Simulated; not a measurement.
# Property card for TiB

The calculation used DFT PBE, scalar-relativistic, plane waves, PAW.

Settings: cutoff 420 eV, Γ-centred mesh 14×14×14 on the computed 2-atom cell, Gaussian smearing of 0.10 eV; no spin polarisation.

The structure is relaxed at this level of theory with its symmetry kept. Whether it is the stable form of this composition wasn't checked.

```cif
data_structure
_symmetry_space_group_name_H-M 'F-43m'
_symmetry_Int_Tables_number 216
_cell_length_a 4.9596
_cell_length_b 4.9596
_cell_length_c 4.9596
_cell_angle_alpha 90.000
_cell_angle_beta 90.000
_cell_angle_gamma 90.000
_cell_volume 122.00
loop_
_atom_site_label
_atom_site_type_symbol
_atom_site_symmetry_multiplicity
_atom_site_Wyckoff_symbol
_atom_site_fract_x
_atom_site_fract_y
_atom_site_fract_z
_atom_site_occupancy
Ti1 Ti 4 c 0.25000 0.25000 0.25000 1
B1 B 4 a 0.00000 0.00000 0.00000 1
```

Question: Formation energy from the elements' standard states (uncorrected)?

Answer: +0.711 eV/atom.

Question: Density of states at the Fermi level?

Answer: 1.80 states/eV per cell.

Question: Löwdin character within 0.5 eV of the Fermi level?

Answer: Ti 3d 51 %, B 2p 46 %.

Question: Bader charges (e)?

Answer: Ti (1 in the cell) 1.31, B (1 in the cell) -1.31.

Cost: 3 timed runs behind this (inputs of 2 to 12 atoms) needed 0.82 to 34 s of wall time each, on 1 to 8 threads (processor not recorded). For example: PBE single point, 34 s on one thread. Launch command of the longest: `dft run input.yaml --threads 1 --pin off --max-ram 2560MiB --backend cpu --events-out ev --progress --plain --runs-dir out`. The program was a development build.
